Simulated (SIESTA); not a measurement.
**BiBrO under changes of volume**

One of the cells (21.056 Å³/atom); the others are scaled copies at fixed shape and fractional positions:

```
CELL_PARAMETERS angstrom
3.94193 0.00000 0.00000
0.00000 3.94193 0.00000
0.00000 0.00000 8.13049
ATOMIC_POSITIONS crystal
Bi 0.50000 0.00000 0.84600
Bi 0.00000 0.50000 0.15400
Br 0.50000 0.00000 0.34700
Br 0.00000 0.50000 0.65300
O 0.50000 0.50000 0.00000
O 0.00000 0.00000 0.00000
```

| Quantity | Value |
| --- | --- |
| Program | SIESTA 5.4.2 |
| Functional | PBEsol |
| Potentials or basis | PseudoDojo 0.4 standard (PBEsol files) |
| Basis | DZP (energy shift 0.003 Ry; two zetas on semicore shells) |
| Grid cutoff | 800 Ry |
| Energy shift | 0.003 Ry |
| k mesh | 7 × 7 × 4 |
| Occupations | fermi-dirac, width 0.05 eV |
| Spin | no spin polarisation |

```csv
volume (Å³/atom),energy over the lowest point (meV/atom),pressure (GPa),gap on the mesh (eV),largest force (eV/Å)
19.405,?,?,?,?
19.818,27.78,7.0,2.01,1.270
20.231,12.89,4.6,2.01,0.972
21.056,0.00,0.6,2.00,0.440
21.469,0.79,-1.1,1.99,0.211
21.882,5.76,-2.7,1.98,0.235
```

Task: What does the run at 19.405 Å³/atom give?

Result: Energy over the lowest point 49.11 meV/atom; pressure 9.6 GPa; gap on the mesh 2.01 eV; largest force 1.590 eV/Å.

Worked out: A Birch-Murnaghan fit of order 3 (a polynomial in V^(-2/3)) to the other rows has its minimum at 21.19 Å³/atom with B0 = V·E''(V) = 89 GPa and B' = 4.8 at fixed shape and positions, which overstates the stiffness. It gives 49.20 meV/atom at 19.405 Å³/atom, against the run's 49.11, and -dE/dV = 9.7 GPa, against 9.6. A straight line through the other rows of the gap, of slope -0.304 eV per unit of ln V, extrapolates to 2.02 eV, against the run's 2.01.

Energies are extrapolated to zero smearing.

Caveats: spin-orbit coupling is left out, which as a rule narrows the gap of such compounds by several tenths of an eV; an odd mesh through Γ misses points on the zone boundary, where band edges often lie; the basis of atomic orbitals isn't converged, which shifts pressures, moduli and gaps; forces of over 1 eV/Å show positions far from the minimum, so gaps and moduli don't describe the material at rest (some runs).

Cost: 6 timed runs behind this (PBEsol single point; inputs of 6 atoms) took 1.9 to 2.1 min of wall time each (median 2 min), on one thread of Arm Neoverse V1. Launch command of the longest: `siesta < BiBrO.fdf > BiBrO.out 2>&1`. The hosts were shared with other jobs, which can slow a run.
